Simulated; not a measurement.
## TaO2F: what changed settings do

The reference input for the program (plane-wave DFT with PAW):

```yaml
crystal:
  lattice:
    - [3.88904, 0.0, 0.0]
    - [0.0, 3.88904, 0.0]
    - [0.0, 0.0, 4.109096]
  atoms:
    - { symbol: Ta, position: [0.0, 0.0, 0.0] }
    - { symbol: O, position: [0.0, 0.5, 0.0] }
    - { symbol: O, position: [0.5, 0.0, 0.0] }
    - { symbol: F, position: [0.0, 0.0, 0.5] }
basis:
  ecutwfc: 420
kpoints:
  mp_grid: { grid: [4, 4, 4] }
hamiltonian:
  xc: pbe
scf:
  occupations: { method: gaussian, width: 0.1 }
output:
  forces: true
  stress: true
  eigenvalues: true
```

Command:

```bash
dft run input.yaml --threads 1 --pin off --max-ram 1331MiB --backend cpu --events-out ev --progress --plain --runs-dir out
```

The run converges in 7 SCF iterations on 18 irreducible k-points: pressure -0.65 GPa, gap on the sampled k-points 1.55 eV.

Settings here are deliberately varied, not converged. Each trial's input is given as a difference from the reference's; energies are extrapolated to zero smearing where there is one, and pressure is positive in compression.

**Question.** Trial 1:

```diff
 basis:
-  ecutwfc: 420
+  ecutwfc: 360
+  ecutrho_ratio: 6
 scf:
-  occupations: { method: gaussian, width: 0.1 }
+  occupations: { method: fermi_dirac, width: 0.26 }
```

How does this run end?

**Answer.** The run converges in 7 SCF iterations on 18 irreducible k-points: energy 51.4 meV per atom above the reference, pressure -0.63 GPa. It warns that the cutoff lies under the recommended one, 420 eV for these potentials.

**Question.** Trial 2:

```diff
 kpoints:
-  mp_grid: { grid: [4, 4, 4] }
+  mp_grid: { grid: [2, 2, 2], shift: [0.5, 0.5, 0.5] }
 hamiltonian:
-  xc: pbe
+  xc: lda
 scf:
+  n_extra_bands: 2
+relax:
+  adjacent_minimum: "off"
+  f_tol: 0.02
+  max_steps: 5
+  cell: { fix: [shape] }
```

What happens?

**Answer.** The run stops unconverged after 33 SCF iterations:

```text
Error: variable-cell relaxation did not converge after 5 `relax_step` rows, as none of its last 1 fresh-basis SCF(s) at a relaxed cell met both thresholds with a finite energy. The last misses `relax.cell.stress_tol`: largest allowed force component 2.96e-30 eV/Å (`relax.f_tol` 2.00e-2 eV/Å) …
```

Next try, with these keys changed back:

```diff
-relax:
-  adjacent_minimum: "off"
-  f_tol: 0.02
-  max_steps: 5
-  cell: { fix: [shape] }
```

The run converges in 8 SCF iterations on 1 irreducible k-point: pressure -10.01 GPa, gap on the sampled k-points 4.27 eV.

**Question.** Trial 3 (volume scaled):

```diff
 crystal:
   lattice:
-    - [3.88904, 0.0, 0.0]
-    - [0.0, 3.88904, 0.0]
-    - [0.0, 0.0, 4.109096]
+    - [3.7040797123, 0.0, 0.0]
+    - [0.0, 3.7040797123, 0.0]
+    - [0.0, 0.0, 3.9136699878]
 basis:
+  precision: f64
 kpoints:
-  mp_grid: { grid: [4, 4, 4] }
+  mp_grid: { grid: [2, 2, 2] }
+  band_path: { path: [VBM, CBM], npoints: 5 }
 scf:
+  convergence: { dr2_threshold: "1e-13 eV" }
```

How does this run end?

**Answer.** The run converges in 12 SCF iterations on 6 irreducible k-points: energy 478 meV per atom above the reference, pressure 38.04 GPa, gap on the sampled k-points 1.42 eV.

**Question.** Trial 4:

```diff
 basis:
-  ecutwfc: 420
+  ecutwfc: 220
 kpoints:
-  mp_grid: { grid: [4, 4, 4] }
+  mp_grid: { grid: [4, 1, 1], shift: [0.2, 0.91, 0.14] }
+accuracy: medium
```

How does this run end?

**Answer.** The run converges in 10 SCF iterations on 4 irreducible k-points: energy 5.28 eV per atom above the reference, pressure 20.01 GPa (unreliable at so low a cutoff), gap on the sampled k-points 2.03 eV. It warns that the cutoff lies under the recommended one, 420 eV for these potentials; that the mesh lowers the symmetry.

Run times: 6 timed runs behind this (inputs of 4 atoms; 1 unconverged or failed) lasted 1.7 to 14 s of wall time each (median 4.7 s), on one thread (processor not recorded). For example: LDA single point, 1.7 s; PBE single point (4 runs), 3.7 to 14 s each. The times give a sense of scale, and aren't a controlled comparison. The program was a development build.
